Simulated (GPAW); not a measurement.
# TiB2 (P6/mmm) in GPAW: equation of state with r2SCAN

Aim: the equation of state of TiB2 with r2SCAN.

All numbers are computed with GPAW 26.7.0; they aren't measurements. Logs are shortened: lines on timing, memory, paths and dates and some standing lists are left out, and cuts for length are marked. The log counts tension as positive stress, the text compression.

**1. The crystal as given**

Symmetry: P6/mmm, No. 191, hexagonal system. The conventional cell has a = 3.029 Å, b = 3.029 Å, c = 3.228 Å, α = 90.00°, β = 90.00°, γ = 120.00°. Around Ti (site symmetry 6/mmm) lie 12 B at 2.38 Å. B (site symmetry -6m2) is surrounded by 3 B at 1.75 Å.

**2. Equation of state, r2SCAN**

run.py

```python
from ase import Atoms
from ase.eos import EquationOfState
from ase.io import Trajectory
from ase.units import GPa
from gpaw import GPAW, PW

atoms = Atoms(['Ti', 'B', 'B'],
              cell=[[3.0292, 0.0, 0.0],
                    [-1.5146, 2.6233641531, 0.0],
                    [0.0, 0.0, 3.2284]],
              scaled_positions=[[0.0, 0.0, 0.0],
                                [0.6666666667, 0.3333333333, 0.5],
                                [0.3333333333, 0.6666666667, 0.5]],
              pbc=True)

traj = Trajectory('eos.traj', 'w')
volumes, energies = [], []
for x in [0.94, 0.96, 0.98, 1.0, 1.02, 1.04, 1.06]:
    a = atoms.copy()
    a.set_cell(atoms.cell * x**(1 / 3), scale_atoms=True)
    calc = GPAW(mode=PW(800),
                xc='MGGA_X_R2SCAN+MGGA_C_R2SCAN',
                kpts={'size': (8, 8, 7), 'gamma': True},
                occupations={'name': 'fermi-dirac', 'width': 0.05},
                nbands=20,
                convergence={'density': 1e-05, 'energy': 1e-05},
                maxiter=150,
                txt=f'eos-{x:.2f}.txt')
    a.calc = calc
    energies.append(a.get_potential_energy(force_consistent=True))
    volumes.append(a.get_volume())
    p = -a.get_stress()[:3].mean() / GPa
    calc.write(f'eos-{x:.2f}.gpw')
    traj.write(a)
    print(f'{x:.2f} {volumes[-1]:10.4f} A^3 {energies[-1]:14.6f} eV {p:9.3f} GPa', flush=True)

v0, e0, B = EquationOfState(volumes, energies, eos='birchmurnaghan').fit()
print(f'V0 = {v0:.4f} A^3, E0 = {e0:.6f} eV, B0 = {B / GPa:.2f} GPa')
```

Potentials or basis: GPAW PAW data sets (gpaw-data 1.2.1), pw.

Run with:

```
> OMP_NUM_THREADS=1 python run.py
```

The program printed:

```text
__  _  _
 | _ |_)|_||  |
 |__||  | ||/\| - 26.7.0

Input parameters:
  mode=PW(ecut=800.0),
  convergence={'density': 1e-05, 'energy': 1e-05},
  kpts=MonkhorstPack(size=(8, 8, 7), gamma=True),
  maxiter=150,
  nbands=20,
  occupations=Occupations(name='fermi-dirac', width=0.05),
  xc=XC(name='MGGA_X_R2SCAN+MGGA_C_R2SCAN')

Diagonalizing LCAO Hamiltonian
Converting LCAO to pw mode

        B
           B

       Ti

Atoms  # Å, Bohr magnetons
|   | symbol |         x |        y |        z |    initial magnetic moments |
|---|--------|-----------|----------|----------|-----------------------------|
| 0 |     Ti |  0.000000 | 0.000000 | 0.000000 | ( 0.0000,  0.0000,  0.0000) |
| 1 |      B |  1.494130 | 0.862636 | 1.592384 | ( 0.0000,  0.0000,  0.0000) |
| 2 |      B | -0.000000 | 1.725273 | 1.592384 | ( 0.0000,  0.0000,  0.0000) |

Unit cell  # Å
| periodic |         x |        y |        z |  lengths |     angles |
|----------|-----------|----------|----------|----------|------------|
|      yes |  2.988260 | 0.000000 | 0.000000 | 2.988260 |  90.000000 |
|      yes | -1.494130 | 2.587909 | 0.000000 | 2.988260 |  90.000000 |
|      yes |  0.000000 | 0.000000 | 3.184768 | 3.184768 | 120.000000 |

Number of symmetries: 24
Symmetry operations  # r_c * U_cc + t_c -> r_c
|    | kind |            matrix            |
|----|------|------------------------------|
|  0 |  σ   |  1, 1, 0,  0,-1, 0,  0, 0, 1 |
|  1 |  C2  |  1, 1, 0,  0,-1, 0,  0, 0,-1 |
|  2 |  C6  |  1, 1, 0, -1, 0, 0,  0, 0, 1 |
|  3 |  S6  |  1, 1, 0, -1, 0, 0,  0, 0,-1 |
|  4 |  E   |  1, 0, 0,  0, 1, 0,  0, 0, 1 |
|  5 |  σ   |  1, 0, 0,  0, 1, 0,  0, 0,-1 |
|  6 |  σ   |  1, 0, 0, -1,-1, 0,  0, 0, 1 |
|  7 |  C2  |  1, 0, 0, -1,-1, 0,  0, 0,-1 |
|  8 |  σ   |  0, 1, 0,  1, 0, 0,  0, 0, 1 |
|  9 |  C2  |  0, 1, 0,  1, 0, 0,  0, 0,-1 |
| 10 |  C3  |  0, 1, 0, -1,-1, 0,  0, 0, 1 |
| 11 |  S3  |  0, 1, 0, -1,-1, 0,  0, 0,-1 |
| 12 |  C6  |  0,-1, 0,  1, 1, 0,  0, 0, 1 |
| 13 |  S6  |  0,-1, 0,  1, 1, 0,  0, 0,-1 |
| 14 |  σ   |  0,-1, 0, -1, 0, 0,  0, 0, 1 |
| 15 |  C2  |  0,-1, 0, -1, 0, 0,  0, 0,-1 |
| 16 |  σ   | -1, 0, 0,  1, 1, 0,  0, 0, 1 |
| 17 |  C2  | -1, 0, 0,  1, 1, 0,  0, 0,-1 |
| 18 |  C2  | -1, 0, 0,  0,-1, 0,  0, 0, 1 |
| 19 |  i   | -1, 0, 0,  0,-1, 0,  0, 0,-1 |
| 20 |  C3  | -1,-1, 0,  1, 0, 0,  0, 0, 1 |
| 21 |  S3  | -1,-1, 0,  1, 0, 0,  0, 0,-1 |
| 22 |  σ   | -1,-1, 0,  0, 1, 0,  0, 0, 1 |
| 23 |  C2  | -1,-1, 0,  0, 1, 0,  0, 0,-1 |

BZ-sampling:
  Number of BZ points: 448
  Number of IBZ points: 40

  Monkhorst-Pack size: [8, 8, 7]
  Monkhorst-Pack shift: [0.0625, 0.0625, 0.0]

K-points  # in reciprocal-cell coordinates
|     |                                coordinates |     weight |
|-----|--------------------------------------------|------------|
|   0 | (  0.00000000,   0.00000000,   0.00000000) | 0.00223214 |
|   1 | (  0.00000000,   0.00000000,   0.14285714) | 0.00446429 |
|   2 | (  0.00000000,   0.00000000,   0.28571429) | 0.00446429 |
|   3 | (  0.00000000,   0.00000000,   0.42857143) | 0.00446429 |
|   4 | (  0.12500000,   0.00000000,   0.00000000) | 0.01339286 |
|   5 | (  0.12500000,   0.00000000,   0.14285714) | 0.02678571 |
|   6 | (  0.12500000,   0.00000000,   0.28571429) | 0.02678571 |
|   7 | (  0.12500000,   0.00000000,   0.42857143) | 0.02678571 |
|   8 | (  0.25000000,  -0.12500000,   0.00000000) | 0.01339286 |
|   9 | (  0.25000000,  -0.12500000,   0.14285714) | 0.02678571 |
| ... |                                            |            |
|  39 | (  0.50000000,   0.50000000,   0.42857143) | 0.01339286 |

Plane wave coefficients: 1280
Cutoff: 800.0 eV

Spin-components: 1 (collinear spins)
Bands:           20
Projectors:      16
Spin-degeneracy: 2
Datatype:        complex128

Parallelization:
  kpt:    1
  domain: 1
  band:   1

Density:
  Valence electrons: 18.0
  Components: 1
  Grid points: [20 20 21]
  Charge: 0.0  # |e|

Potential:
  Grid points: [20 20 21]

species:
  Ti:
    name:    Titanium
    Z:       22.0
    valence: 12
    core:    10
    charge:  0.0  # [|e|]
    compensation charges:
      type: gauss
      rc: 0.38  # [Å]
      lmax: 2
    cutoffs:
      filter: 2.23  # [Å]
      core: 1.02  # [Å]
    projectors
    | kind |    occ | energy [eV] | rcut [Å] |
    |------|--------|-------------|----------|
    |   3s |  2.000 |     -62.623 |    1.270 |
    |   4s |  2.000 |      -4.466 |    1.270 |
    |   3p |  6.000 |     -38.862 |    1.058 |
    |   4p |  0.000 |      -1.466 |    1.058 |
    |   3d |  2.000 |      -4.258 |    1.058 |
    |    d |        |      22.953 |    1.058 |

    Using partial waves for Ti as LCAO basis

  B:
    name:    Boron
    Z:       5.0
    valence: 3
    core:    2
    charge:  0.0  # [|e|]
    compensation charges:
      type: gauss
      rc: 0.20  # [Å]
      lmax: 2
    cutoffs:
      filter: 1.14  # [Å]
      core: 1.38  # [Å]
    projectors
    | kind |    occ | energy [eV] | rcut [Å] |
    |------|--------|-------------|----------|
    |   2s |  2.000 |      -9.443 |    0.635 |
    |   2p |  1.000 |      -3.606 |    0.635 |
    |    s |        |      17.768 |    0.635 |
    |    p |        |      23.605 |    0.635 |
    |    d |        |       0.000 |    0.635 |

    Using partial waves for B as LCAO basis

Reference energy: -24562.993416  # eV

eigensolver:
  PPCG
  Converge bands: occupied
  niter=2

density mixing:
  MSR1-Mixer
  Pratt-step length: 0.05
  Maximum mixing coefficient: 0.75
  Old densities: 10
  SVD Regularization: 0.005
  Good broyden scale: 1.0
  Trust region scale: 1.0
  Backstep threshold: 4.0
  History deletion threshold: 6.0
  Fourier metric: weight=20.0, sigma=0.015

occupation numbers:
  Fermi-Dirac:
    width: 0.0500  # eV

poisson solver:
  ecut: 6400.0  # eV

xc functional:
  name: MGGA_X_R2SCAN+MGGA_C_R2SCAN with 2 nearest neighbor stencil

convergence criteria:
- Maximum integral of absolute [dens]ity change: 1e-05 electrons / valence electron
- Maximum [total energy] change in last 3 cyles: 1e-05 eV / valence electron
- Maximum integral of absolute [eigenst]ate change: 4e-08 eV^2 / valence electron
maximum number of iterations: 150

SCF iterations
|iter     | |      energy | eigst |  dens |
|---------|-|-------------|-------|-------|
|iter:   1| |  -35.456778 | +0.21 |       |
|iter:   2| |  -30.550933 | -1.64 | -0.95 |
|iter:   3| |  -29.452169 | -0.99 | -1.00 |
|iter:   4| |  -29.386947 | -2.10 | -1.56 |
|iter:   5| |  -29.400233 | -3.04 | -2.03 |
|iter:   6| |  -29.398904 | -3.92 | -2.41 |
|iter:   7| |  -29.399032 | -4.99 | -3.13 |
|iter:   8| |  -29.399036c| -6.52 | -3.95 |
|iter:   9| |  -29.399036c| -7.52c| -4.43 |
|iter:  10| |  -29.399036c| -7.62c| -5.16c|

Converged in 10 steps
Energy contributions relative to reference atoms: (reference = -24562.993416)

Energy contributions:
  Kinetic:          24.138041
  Coulomb:         -20.903240
  Zero:             -0.136990
  External:          0.000000
  Xc:              -32.496677
  Entropy:          -0.000339
  Spinorbit:         0.000000
  ----------------------------
  Free energy:     -29.399206
  Extrapolated:    -29.399036

dipole moment: (-4.757980, -8.241063, -10.141729)  # |e|*Ang

Fermi level: 12.176
Eigenvalues  # (at kpt = [0.000, 0.000, 0.000])
| band index |      eig [eV] | occ [0-2] |
|------------|---------------|-----------|
|          0 |       -47.182 |     2.000 |
|          1 |       -22.510 |     2.000 |
|          2 |       -22.153 |     2.000 |
|          3 |       -22.153 |     2.000 |
|          4 |        -2.614 |     2.000 |
|          5 |         9.251 |     2.000 |
|          6 |         9.251 |     2.000 |
|          7 |         9.494 |     2.000 |
|          8 |         9.824 |     2.000 |
|          9 |        14.233 |     0.000 |
|         10 |        14.233 |     0.000 |
|         11 |        16.175 |     0.000 |
|         12 |        16.175 |     0.000 |
|         13 |        18.243 |     0.000 |
|         14 |        18.243 |     0.000 |
|         15 |        19.536 |     0.000 |
|         16 |        22.165 |     0.000 |
|        ... |               |           |
|         19 |        38.153 |     0.000 |

No gap
No difference between direct/indirect transitions

Stress tensor  # eV/Ang^3
|         x |         y |         z |
|-----------|-----------|-----------|
| -0.074265 |  0.000000 |  0.000000 |
|  0.000000 | -0.074265 |  0.000000 |
|  0.000000 |  0.000000 | -0.055497 |

# Writing to eos-0.96.gpw (mode='')
```

stdout:

```text
0.94    24.1158 A^3     -29.352002 eV    17.583 GPa
0.96    24.6289 A^3     -29.399206 eV    10.896 GPa
0.98    25.1420 A^3     -29.425873 eV     4.832 GPa
1.00    25.6551 A^3     -29.434185 eV    -0.667 GPa
1.02    26.1682 A^3     -29.425681 eV    -5.657 GPa
1.04    26.6813 A^3     -29.401927 eV   -10.192 GPa
1.06    27.1944 A^3     -29.364214 eV   -14.307 GPa
V0 = 25.6433 A^3, E0 = -29.434201 eV, B0 = 262.49 GPa
```

Wall time 5.2 min (1 thread of Arm Neoverse V2, shared host); peak memory 0.73 GiB.

Results:

```
Equilibrium volume                        : 8.55 Å³/atom (rough: see the caveat)
Bulk modulus at fixed shape and positions : 262 GPa (rough)
```

Energy against volume, from the lowest point:
| volume (Å³/atom) | energy (meV/atom) |
| --- | --- |
| 8.039 | 27.39 |
| 8.210 | 11.66 |
| 8.381 | 2.77 |
| 8.552 | 0.00 |
| 8.723 | 2.83 |
| 8.894 | 10.75 |
| 9.065 | 23.32 |

Caveat: the cell was scaled at fixed shape and fractional positions, which overstates the stiffness of a crystal with free parameters, most of all of layers and chains; the PAW data sets were made with another functional, which shifts forces and pressure a little.
